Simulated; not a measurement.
**K3Nb3B2O12, one structure, two calculations**

Cell: a structure deposited in the COD whose atoms were relaxed with PBE, the cell held.

Space group P-62m (No. 189); a = 8.7790, c = 3.9830 Å, γ = 120.00°.

| site | Wyckoff | site symmetry | x | y | z |
| --- | --- | --- | --- | --- | --- |
| K | 3g | m2m | 0.4029 | 0.0000 | 0.5000 |
| Nb | 3f | m2m | 0.7531 | 0.0000 | 0.0000 |
| B | 2c | -6.. | 0.6667 | 0.3333 | 0.0000 |
| O9 | 6j | m.. | 0.5039 | 0.3179 | 0.0000 |
| O15 | 3g | m2m | 0.7392 | 0.0000 | 0.5000 |
| O18 | 3f | m2m | 0.1809 | 0.0000 | 0.0000 |

One atom of each set is listed.

First run. Computed with an electronic-structure code: DFT, PBE, plane waves and PAW, scalar-relativistic, 420 eV cutoff, Γ-centred 3×3×5 k-points, Fermi–Dirac smearing 0.02 eV.

```tsv
site	V_zz (10²¹ V/m²)	η
K	1.92	0.44
Nb	0.63	0.93
B	2.27	0.00
O9	6.16	0.83
O15	1.54	0.66
O18	1.20	0.06
```

Second run. The same atoms and settings, except that the functional is r2SCAN and the cutoff is 500 eV.

Question: What does the second run give?

Answer: 

```
site  V_zz     η  change of V_zz
   K  2.05  0.43           +0.13
  Nb  0.62  0.86           -0.01
   B  2.43  0.00           +0.16
  O9  6.28  0.84           +0.12
 O15  1.80  0.57           +0.26
 O18  1.45  0.04           +0.25
```

The largest change of V_zz is on O15, from 1.54 to 1.80. In per cent, |V_zz| changes by +7 on K, -3 on Nb, +7 on B, +2 to +20 on O (all sites that start above 0.5).

Without spin–orbit coupling (the program notes it for Nb) the gradients can shift by some per cent, and by up to a factor of two, as the program warns.
For the first run: At this cell the principal stresses reach 5 GPa in size with PBE, which can matter for small gradients.
For the second run: At this cell the principal stresses reach 6 GPa in size with r2SCAN, which can matter for small gradients.

Timing: of two timed runs behind this (inputs of 20 atoms), the shorter took 44 s of wall time and the longer 76 s, on one thread of Intel Xeon Platinum 8488C (Sapphire Rapids). Launch command: `dft run input.yaml --threads 1 --pin off --max-ram 2560MiB --backend cpu --events-out ev --progress --plain --runs-dir out`. The hosts were shared, so the times are rough. The program was a development build.
